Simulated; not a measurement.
Cell and atoms are relaxed with the symmetry kept. Start:

```xyz
6
Lattice="4.2120 0.0000 0.0000 -2.1060 3.6477 0.0000 0.0000 0.0000 6.8030" Properties=species:S:1:pos:R:3 pbc="T T T"
Sc    0.0000    0.0000    3.4015
Sc    0.0000    0.0000    0.0000
Si    0.0000    2.4318    2.0205
Si    0.0000    2.4318    4.7825
Au    2.1060    1.2159    1.4681
Au    2.1060    1.2159    5.3349
```

Computed with an electronic-structure code, DFT r2SCAN, scalar-relativistic, plane waves, PAW.

Plane waves to 500 eV, a k mesh through Γ of 12×12×6 on the computed 6-atom cell and Gaussian smearing (0.10 eV); no spin polarisation.

What does it relax to?

The volume rises by 0.25 Å³/atom to 17.67 Å³/atom, and the energy falls by 1.5 meV/atom. Final structure:
```
Sc Si Au
1.0
     4.22174    0.00000    0.00000
    -2.11087    3.65613    0.00000
     0.00000    0.00000    6.86979
Sc Si Au
2 2 2
Cartesian
  0.0000 0.0000 3.4349
  0.0000 0.0000 0.0000
  0.0000 2.4374 2.0340
  0.0000 2.4374 4.8358
  2.1109 1.2187 1.4739
  2.1109 1.2187 5.3959
```

Spin–orbit coupling is left out, which can shift energies with elements as heavy as these.

Cost: 1 run of about 4.2 core-minutes, on Intel Xeon Platinum 8488C (Sapphire Rapids) (shared hosts).